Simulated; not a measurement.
The system is NaMgF3.

```
Mg Na F
1.0
     3.95084    0.00000    0.00000
     0.00000    3.95084    0.00000
     0.00000    0.00000    3.95084
Mg Na F
1 1 3
Direct
  0.50000 0.50000 0.50000
  0.00000 0.00000 0.00000
  0.00000 0.50000 0.50000
  0.50000 0.00000 0.50000
  0.50000 0.50000 0.00000
```

The cell comes from a database or a generator and needn't be the stable form of this composition.

Base run:

* Program: an electronic-structure code
* Functional: HSE06
* Potentials or basis: built-in PAW
* Cutoff: 420 eV
* Density cutoff: 1680 eV
* k mesh: 4 × 4 × 4
* Occupations: fixed
* Spin: no spin polarisation

Its results: band gap on the k mesh 8.10 eV, indirect (least direct gap 8.54 eV).

Problem. The run is repeated on the same cell with these changes: functional from HSE06 to PBE0; level from hse06 to pbe0. What comes out?

Solution. Band gap on the k mesh 8.87 eV, indirect (least direct gap 9.30 eV).

Not every run made on this cell is shown here.

Wall-clock times with 5 atoms in the input: PBE0 band structure, 10 s; HSE06 band structure, 16 s. They ran on one NVIDIA H100 GPU, with 2 threads of AMD EPYC 7R13 (Zen 3). The times give a sense of scale, and aren't a controlled comparison. The hosts were shared with other jobs. The program was a development build.
